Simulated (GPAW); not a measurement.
# Sn (Fd-3m) in GPAW: a series of runs

The runs below take Sn through equation of state, band structure, with revPBE+D3, LDA, PBEsol+D3(BJ), C09-vdW, PBEsol+D3.

All numbers are computed with GPAW 26.7.0; they aren't measurements. Logs are shortened: lines on timing, memory, paths and dates and some standing lists are left out, and cuts for length are marked. The log counts tension as positive stress, the text compression.

**1. The structure**

It takes space group Fd-3m (No. 227, cubic). Conventional cell: a = 6.467 Å, b = 6.467 Å, c = 6.467 Å, α = 90.00°, β = 90.00°, γ = 90.00°. Sn (site symmetry -43m) has 4 Sn at 2.80 Å as nearest neighbours.

This isn't the form of Sn at room conditions, which is tetragonal (white tin).

**2. Equation of state, revPBE+D3**

Input file run.py:

```python
from ase.calculators.mixing import SumCalculator
from ase.eos import EquationOfState
from ase.io import Trajectory, read
from ase.units import GPa
from dftd3.ase import DFTD3
from gpaw import GPAW, PW

atoms = read('POSCAR')

traj = Trajectory('eos.traj', 'w')
volumes, energies = [], []
for x in [0.94, 0.96, 0.98, 1.0, 1.02, 1.04, 1.06]:
    a = atoms.copy()
    a.set_cell(atoms.cell * x**(1 / 3), scale_atoms=True)
    calc = GPAW(mode=PW(600),
                xc='revPBE',
                kpts={'size': (6, 6, 6), 'gamma': True},
                occupations={'name': 'fermi-dirac', 'width': 0.05},
                nbands=24,
                convergence={'density': 1e-05, 'energy': 1e-05},
                maxiter=150,
                txt=f'eos-{x:.2f}.txt')
    a.calc = SumCalculator([calc, DFTD3(method='revpbe', damping='d3zero')])
    energies.append(a.get_potential_energy())
    volumes.append(a.get_volume())
    p = -a.get_stress()[:3].mean() / GPa
    calc.write(f'eos-{x:.2f}.gpw')
    traj.write(a)
    print(f'{x:.2f} {volumes[-1]:10.4f} A^3 {energies[-1]:14.6f} eV {p:9.3f} GPa', flush=True)

v0, e0, B = EquationOfState(volumes, energies, eos='birchmurnaghan').fit()
print(f'V0 = {v0:.4f} A^3, E0 = {e0:.6f} eV, B0 = {B / GPa:.2f} GPa')
```

Input file POSCAR:

```
Sn
1.0
    0.0000000000      3.2333428000      3.2333428000
    3.2333428000      0.0000000000      3.2333428000
    3.2333428000      3.2333428000      0.0000000000
Sn
2
Direct
    0.7500000000      0.7500000000      0.7500000000
    0.5000000000      0.5000000000      0.5000000000
```

Potentials or basis: the program's PAW data sets (release 1.2.1) made for this functional, pw.

Started as:

```console
OMP_NUM_THREADS=1 python run.py
```

Log:

```text
__  _  _
 | _ |_)|_||  |
 |__||  | ||/\| - 26.7.0

Input parameters:
  mode=PW(ecut=600.0),
  convergence={'density': 1e-05, 'energy': 1e-05},
  kpts=MonkhorstPack(size=(6, 6, 6), gamma=True),
  maxiter=150,
  nbands=24,
  occupations=Occupations(name='fermi-dirac', width=0.05),
  xc=XC(name='revPBE')

Diagonalizing LCAO Hamiltonian
Converting LCAO to pw mode

            Sn

       Sn

Atoms  # Å, Bohr magnetons
|   | symbol |        x |        y |        z |    initial magnetic moments |
|---|--------|----------|----------|----------|-----------------------------|
| 0 |     Sn | 4.751007 | 4.751007 | 4.751007 | ( 0.0000,  0.0000,  0.0000) |
| 1 |     Sn | 3.167338 | 3.167338 | 3.167338 | ( 0.0000,  0.0000,  0.0000) |

Unit cell  # Å
| periodic |        x |        y |        z |  lengths |    angles |
|----------|----------|----------|----------|----------|-----------|
|      yes | 0.000000 | 3.167338 | 3.167338 | 4.479292 | 60.000000 |
|      yes | 3.167338 | 0.000000 | 3.167338 | 4.479292 | 60.000000 |
|      yes | 3.167338 | 3.167338 | 0.000000 | 4.479292 | 60.000000 |

Number of symmetries: 24
Symmetry operations  # r_c * U_cc + t_c -> r_c
|    | kind |            matrix            |
|----|------|------------------------------|
|  0 |  E   |  1, 0, 0,  0, 1, 0,  0, 0, 1 |
|  1 |  σ   |  1, 0, 0,  0, 0, 1,  0, 1, 0 |
|  2 |  σ   |  1, 0,-1,  0, 1,-1,  0, 0,-1 |
|  3 |  C3  |  1, 0,-1,  0, 0,-1,  0, 1,-1 |
|  4 |  C3  |  1,-1, 0,  0,-1, 1,  0,-1, 0 |
|  5 |  σ   |  1,-1, 0,  0,-1, 0,  0,-1, 1 |
|  6 |  σ   |  0, 1, 0,  1, 0, 0,  0, 0, 1 |
|  7 |  C3  |  0, 1, 0,  0, 0, 1,  1, 0, 0 |
|  8 |  C2  |  0, 1,-1,  1, 0,-1,  0, 0,-1 |
|  9 |  S4  |  0, 1,-1,  0, 0,-1,  1, 0,-1 |
| 10 |  C3  |  0, 0, 1,  1, 0, 0,  0, 1, 0 |
| 11 |  σ   |  0, 0, 1,  0, 1, 0,  1, 0, 0 |
| 12 |  S4  |  0, 0,-1,  1, 0,-1,  0, 1,-1 |
| 13 |  C3  |  0, 0,-1,  0, 1,-1,  1, 0,-1 |
| 14 |  S4  |  0,-1, 1,  1,-1, 0,  0,-1, 0 |
| 15 |  C2  |  0,-1, 1,  0,-1, 0,  1,-1, 0 |
| 16 |  C3  |  0,-1, 0,  1,-1, 0,  0,-1, 1 |
| 17 |  S4  |  0,-1, 0,  0,-1, 1,  1,-1, 0 |
| 18 |  S4  | -1, 1, 0, -1, 0, 1, -1, 0, 0 |
| 19 |  C3  | -1, 1, 0, -1, 0, 0, -1, 0, 1 |
| 20 |  C3  | -1, 0, 1, -1, 1, 0, -1, 0, 0 |
| 21 |  S4  | -1, 0, 1, -1, 0, 0, -1, 1, 0 |
| 22 |  σ   | -1, 0, 0, -1, 1, 0, -1, 0, 1 |
| 23 |  C2  | -1, 0, 0, -1, 0, 1, -1, 1, 0 |

BZ-sampling:
  Number of BZ points: 216
  Number of IBZ points: 16

  Monkhorst-Pack size: [6, 6, 6]
  Monkhorst-Pack shift: [0.08333333333333333, 0.08333333333333333, 0.08333333333333333]

K-points  # in reciprocal-cell coordinates
|     |                                coordinates |     weight |
|-----|--------------------------------------------|------------|
|   0 | (  0.00000000,   0.00000000,   0.00000000) | 0.00462963 |
|   1 | (  0.16666667,   0.16666667,   0.00000000) | 0.02777778 |
|   2 | (  0.16666667,   0.16666667,   0.16666667) | 0.03703704 |
|   3 | (  0.33333333,   0.16666667,   0.16666667) | 0.05555556 |
|   4 | (  0.33333333,   0.33333333,  -0.33333333) | 0.05555556 |
|   5 | (  0.33333333,   0.33333333,   0.00000000) | 0.02777778 |
|   6 | (  0.33333333,   0.33333333,   0.16666667) | 0.11111111 |
|   7 | (  0.33333333,   0.33333333,   0.33333333) | 0.03703704 |
|   8 | (  0.50000000,   0.33333333,  -0.33333333) | 0.11111111 |
|   9 | (  0.50000000,   0.33333333,  -0.16666667) | 0.05555556 |
| ... |                                            |            |
|  15 | (  0.50000000,   0.50000000,   0.50000000) | 0.01851852 |

Plane wave coefficients: 2138
Cutoff: 600.0 eV

Spin-components: 1 (collinear spins)
Bands:           24
Projectors:      12
Spin-degeneracy: 2
Datatype:        complex128

Parallelization:
  kpt:    1
  domain: 1
  band:   1

Density:
  Valence electrons: 28.0
  Components: 1
  Grid points: [27 27 27]
  Charge: 0.0  # |e|

Potential:
  Grid points: [27 27 27]

species:
  Sn:
    name:    Tin
    Z:       50.0
    valence: 14
    core:    36
    charge:  0.0  # [|e|]
    compensation charges:
      type: gauss
      rc: 0.38  # [Å]
      lmax: 2
    cutoffs:
      filter: 2.23  # [Å]
      core: 2.35  # [Å]
    projectors
    | kind |    occ | energy [eV] | rcut [Å] |
    |------|--------|-------------|----------|
    |   5s |  2.000 |     -10.469 |    1.201 |
    |   5p |  2.000 |      -3.642 |    1.270 |
    |   4d | 10.000 |     -25.826 |    1.185 |
    |    s |        |      16.742 |    1.201 |
    |    p |        |      23.569 |    1.270 |
    |    d |        |       1.385 |    1.185 |

    Using partial waves for Sn as LCAO basis

Reference energy: -336034.170368  # eV

eigensolver:
  PPCG
  Converge bands: occupied
  niter=2

density mixing:
  MSR1-Mixer
  Pratt-step length: 0.05
  Maximum mixing coefficient: 0.75
  Old densities: 10
  SVD Regularization: 0.005
  Good broyden scale: 1.0
  Trust region scale: 1.0
  Backstep threshold: 4.0
  History deletion threshold: 6.0
  Fourier metric: weight=20.0, sigma=0.015

occupation numbers:
  Fermi-Dirac:
    width: 0.0500  # eV

poisson solver:
  ecut: 4800.0  # eV

xc functional:
  name: revPBE with 2 nearest neighbor stencil

convergence criteria:
- Maximum integral of absolute [dens]ity change: 1e-05 electrons / valence electron
- Maximum [total energy] change in last 3 cyles: 1e-05 eV / valence electron
- Maximum integral of absolute [eigenst]ate change: 4e-08 eV^2 / valence electron
maximum number of iterations: 150

SCF iterations
|iter     | |      energy | eigst |  dens |
|---------|-|-------------|-------|-------|
|iter:   1| |   -7.273170 | +0.02 |       |
|iter:   2| |   -7.278140 | -2.27 | -1.43 |
|iter:   3| |   -7.265907 | -2.44 | -1.46 |
|iter:   4| |   -7.273639 | -2.99 | -1.96 |
|iter:   5| |   -7.274966 | -3.94 | -2.61 |
|iter:   6| |   -7.274997 | -5.50 | -3.61 |
|iter:   7| |   -7.274998c| -6.61 | -4.31 |
|iter:   8| |   -7.274998c| -7.85c| -4.79 |
|iter:   9| |   -7.274998c| -8.31c| -5.13c|

Converged in 9 steps
Energy contributions relative to reference atoms: (reference = -336034.170368)

Energy contributions:
  Kinetic:          17.638421
  Coulomb:         -15.349569
  Zero:              0.016901
  External:          0.000000
  Xc:               -9.579895
  Entropy:          -0.001712
  Spinorbit:         0.000000
  ----------------------------
  Free energy:      -7.275854
  Extrapolated:     -7.274998

dipole moment: (4.564114, 4.564114, 4.564114)  # |e|*Ang

Fermi level: 5.883
Eigenvalues  # (at kpt = [0.000, 0.000, 0.000])
| band index |      eig [eV] | occ [0-2] |
|------------|---------------|-----------|
|          0 |       -16.073 |     2.000 |
|        ... |               |           |
|          7 |       -15.632 |     2.000 |
|          8 |       -15.617 |     2.000 |
|          9 |       -15.617 |     2.000 |
|         10 |        -5.283 |     2.000 |
|         11 |         5.754 |     1.858 |
|         12 |         5.870 |     1.125 |
|         13 |         5.870 |     1.125 |
|         14 |         5.870 |     1.125 |
|         15 |         7.951 |     0.000 |
|         16 |         7.951 |     0.000 |
|         17 |         7.951 |     0.000 |
|         18 |        11.020 |     0.000 |
|         19 |        13.887 |     0.000 |
|         20 |        13.887 |     0.000 |
|         21 |        14.227 |     0.000 |
|         22 |        14.227 |     0.000 |
|         23 |        14.227 |     0.000 |

No gap
No difference between direct/indirect transitions

Stress tensor  # eV/Ang^3
|         x |         y |         z |
|-----------|-----------|-----------|
| -0.052829 |  0.000000 |  0.000000 |
|  0.000000 | -0.052829 |  0.000000 |
|  0.000000 |  0.000000 | -0.052829 |

# Writing to eos-0.94.gpw (mode='')
```

Wall time 94 s (1 thread of Arm Neoverse V2, shared host); peak memory 0.27 GiB.

Results:

```yaml
Equilibrium_volume: "36.04 Å³/atom (rough: see the caveat)"
Bulk_modulus: 41 GPa (rough)
```

Energy against volume, from the lowest point:
```
volume (Å³/atom)  energy (meV/atom)
          31.775              81.16
          32.451              55.13
          33.127              34.85
          33.803              19.69
          34.479               9.14
          35.155               2.73
          35.831               0.00
```

Caveat: the minimum lies near or beyond the end of the volumes run.

**3. Band structure, LDA**

Input file run.py:

```python
from ase.dft.bandgap import bandgap
from ase.io import write
from ase.spacegroup import crystal
from ase.units import GPa
from gpaw import GPAW, PW, setup_paths

setup_paths.insert(0, '.')

# Sn 8a
atoms = crystal(['Sn'],
                basis=[[0.25, 0.25, 0.25]],
                spacegroup=227, setting=1,  # Fd-3m
                cellpar=[6.4666856, 6.4666856, 6.4666856, 90.0, 90.0, 90.0],
                primitive_cell=True)

calc = GPAW(mode=PW(600),
            xc='LDA',
            kpts={'size': (6, 6, 6), 'gamma': True},
            occupations={'name': 'fermi-dirac', 'width': 0.05},
            setups={'Sn': 'jth'},
            nbands=-10,
            convergence={'density': 1e-05, 'energy': 1e-05},
            maxiter=150,
            txt='gpaw.txt')
atoms.calc = calc
energy = atoms.get_potential_energy()
forces = atoms.get_forces()
stress = atoms.get_stress()
calc.write('gs.gpw')
write('result.traj', atoms)
print(f'Energy: {energy:.6f} eV')
print('Forces (eV/A):')
print(forces.round(4))
print('Stress (GPa):', (stress / GPa).round(3))
print('Fermi level:', round(calc.get_fermi_level(), 4), 'eV')
print(f'Gap: {bandgap(calc)[0]:.4f} eV, direct: {bandgap(calc, direct=True)[0]:.4f} eV')

path = atoms.cell.bandpath('GXWKGLUWLK,UX', npoints=60, eps=1e-4)
bs_calc = calc.fixed_density(kpts=path, symmetry='off', nbands=-22,
                             convergence={'bands': 'CBM+6.0', 'eigenstates': 1e-6}, txt='bands.txt')
bs = bs_calc.band_structure()
bs.write('bs.json')
print(f'Gap on the path: {bandgap(bs_calc)[0]:.4f} eV')
```

Potentials or basis: JTH PAW 2.0, LDA, pw.

Started as:

```console
OMP_NUM_THREADS=1 python run.py
```

Wall time 56 s (1 thread of Arm Neoverse V2, shared host); peak memory 0.29 GiB.

Results (log left out):

```
Free energy             : -8.7611 eV
Pressure                : 0.1 GPa
Band gap along the path : none (metal or under the smearing width)
```

Levels at the corners of the path, in eV from the Fermi level:
```csv
point,band 11,band 12,band 13,band 14,band 15,band 16,band 17,band 18
Γ,-10.63,-0.68,0.21,0.21,0.21,2.27,2.27,2.27
X,-7.51,-7.51,-2.39,-2.39,0.87,0.87,7.82,7.82
W,-7.45,-7.45,-2.98,-2.98,3.50,3.50,4.12,4.12
K,-7.92,-7.02,-3.32,-2.02,1.15,3.44,5.83,6.13
Γ,-10.63,-0.68,0.21,0.21,0.21,2.27,2.27,2.27
L,-8.99,-6.29,-1.02,-1.02,0.01,3.35,3.35,5.64
U,-7.92,-7.02,-3.32,-2.02,1.15,3.44,5.83,6.13
W,-7.45,-7.45,-2.98,-2.98,3.50,3.50,4.12,4.12
L,-8.99,-6.29,-1.02,-1.02,0.01,3.35,3.35,5.64
K,-7.92,-7.02,-3.32,-2.02,1.15,3.44,5.83,6.13
U,-7.92,-7.02,-3.32,-2.02,1.15,3.44,5.83,6.13
X,-7.51,-7.51,-2.39,-2.39,0.87,0.87,7.82,7.82
```

Caveat: the program truncates these outside data sets; spin-orbit coupling is left out, which moves the levels of the heavy elements.

**4. Equation of state, PBEsol+D3(BJ)**

Input file run.py:

```python
from ase.calculators.mixing import SumCalculator
from ase.eos import EquationOfState
from ase.io import Trajectory, read
from ase.units import GPa
from dftd3.ase import DFTD3
from gpaw import GPAW, PW, setup_paths

setup_paths.insert(0, '.')

atoms = read('POSCAR')

traj = Trajectory('eos.traj', 'w')
volumes, energies = [], []
for x in [0.94, 0.96, 0.98, 1.0, 1.02, 1.04, 1.06]:
    a = atoms.copy()
    a.set_cell(atoms.cell * x**(1 / 3), scale_atoms=True)
    calc = GPAW(mode=PW(600),
                xc='PBEsol',
                kpts={'size': (6, 6, 6), 'gamma': True},
                occupations={'name': 'fermi-dirac', 'width': 0.05},
                nbands=24,
                convergence={'density': 1e-05, 'energy': 1e-05},
                maxiter=150,
                txt=f'eos-{x:.2f}.txt')
    a.calc = SumCalculator([calc, DFTD3(method='pbesol', damping='d3bj')])
    energies.append(a.get_potential_energy())
    volumes.append(a.get_volume())
    p = -a.get_stress()[:3].mean() / GPa
    calc.write(f'eos-{x:.2f}.gpw')
    traj.write(a)
    print(f'{x:.2f} {volumes[-1]:10.4f} A^3 {energies[-1]:14.6f} eV {p:9.3f} GPa', flush=True)

v0, e0, B = EquationOfState(volumes, energies, eos='birchmurnaghan').fit()
print(f'V0 = {v0:.4f} A^3, E0 = {e0:.6f} eV, B0 = {B / GPa:.2f} GPa')
```

POSCAR is that of step 2.

Potentials or basis: PAW data sets generated in the run's folder for this functional, pw.

Started as:

```console
gpaw-setup -f PBEsol Sn
OMP_NUM_THREADS=1 python run.py
```

It took 99 s on 1 thread of Arm Neoverse V2, shared host; peak memory 0.27 GiB.

Results (log left out):

```
Equilibrium volume                      : 33.72 Å³/atom
Bulk modulus                            : 46 GPa
Pressure derivative of the bulk modulus : 4.9
```

Energy against volume, from the lowest point:
```
volume (Å³/atom)  energy (meV/atom)
          31.775              18.11
          32.451               7.40
          33.127               1.55
          33.803               0.00
          34.479               2.28
          35.155               7.98
          35.831              16.66
```

**5. Equation of state, C09-vdW**

Input file run.py:

```python
from ase.eos import EquationOfState
from ase.io import Trajectory, read
from ase.units import GPa
from gpaw import GPAW, PW

atoms = read('POSCAR')

traj = Trajectory('eos.traj', 'w')
volumes, energies = [], []
for x in [0.94, 0.96, 0.98, 1.0, 1.02, 1.04, 1.06]:
    a = atoms.copy()
    a.set_cell(atoms.cell * x**(1 / 3), scale_atoms=True)
    calc = GPAW(mode=PW(600),
                xc={'name': 'C09-vdW', 'backend': 'libvdwxc'},
                kpts={'size': (6, 6, 6), 'gamma': True},
                occupations={'name': 'fermi-dirac', 'width': 0.05},
                nbands=24,
                convergence={'density': 1e-05, 'energy': 1e-05},
                maxiter=150,
                txt=f'eos-{x:.2f}.txt')
    a.calc = calc
    energies.append(a.get_potential_energy(force_consistent=True))
    volumes.append(a.get_volume())
    calc.write(f'eos-{x:.2f}.gpw')
    traj.write(a)
    print(f'{x:.2f} {volumes[-1]:10.4f} A^3 {energies[-1]:14.6f} eV', flush=True)

v0, e0, B = EquationOfState(volumes, energies, eos='birchmurnaghan').fit()
print(f'V0 = {v0:.4f} A^3, E0 = {e0:.6f} eV, B0 = {B / GPa:.2f} GPa')
```

POSCAR is that of step 4.

Potentials or basis: GPAW PAW data sets (gpaw-data 1.2.1), pw.

Started as:

```console
OMP_NUM_THREADS=1 python run.py
```

Wall time 97 s (1 thread of Arm Neoverse V2, shared host); peak memory 0.35 GiB.

Results (log left out):

```
Equilibrium volume                      : 35.40 Å³/atom
Bulk modulus                            : 40 GPa
Pressure derivative of the bulk modulus : 5.5 (rough: it moves with the points fitted)
```

Energy against volume, from the lowest point:
```tsv
volume (Å³/atom)	energy (meV/atom)
31.775	57.81
32.451	36.52
33.127	20.63
33.803	9.58
34.479	2.88
35.155	0.00
35.831	0.34
```

Caveat: the PAW data sets were made with another functional, which shifts forces and pressure a little.

[end of part 1 of 2]
